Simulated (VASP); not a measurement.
LaP under changes of volume

One of the cells (27.886 Å³/atom); the others are scaled copies at fixed shape and fractional positions:

```
La P
1.0
     0.00000    3.03245    3.03245
     3.03245    0.00000    3.03245
     3.03245    3.03245    0.00000
La P
1 1
Direct
  0.00000 0.00000 0.00000
  0.50000 0.50000 0.50000
```

- Program: VASP 6.6.1
- Functional: PBEsol
- Potentials or basis: VASP PAW PBE potentials, release 64 (La, P)
- Cutoff: 520 eV
- k mesh: 8 × 8 × 8
- Occupations: fermi-dirac, width 0.05 eV
- Spin: no spin polarisation

```csv
volume (Å³/atom),energy over the lowest point (meV/atom),pressure (GPa)
25.699,9.51,3.1
26.245,1.86,1.3
26.792,0.00,-0.3
27.886,11.58,-3.1
28.432,?,?
28.979,40.66,-5.4
```

Q: What does the run at 28.432 Å³/atom give?

A: Energy over the lowest point 24.14 meV/atom; pressure -4.3 GPa.

Worked out: A Birch-Murnaghan fit of order 3 (a polynomial in V^(-2/3)) to the other rows has its minimum at 26.71 Å³/atom with B0 = V·E''(V) = 76 GPa and B' = 3.6. It gives 24.12 meV/atom at 28.432 Å³/atom, against the run's 24.14, and -dE/dV = -4.3 GPa, against -4.3.

Energies are extrapolated to zero smearing.

Caveats: the PAW data sets were made with another functional, which shifts forces and pressure a little.

Run times: 6 timed runs behind this (PBEsol equation of state; inputs of 2 atoms) took 32 to 37 s of wall time each (median 35 s), on one MPI rank of AMD EPYC 7R13 (Zen 3). Launch command: `mpirun -np 1 vasp_std > vasp.out`. The hosts were shared, so the times are rough.
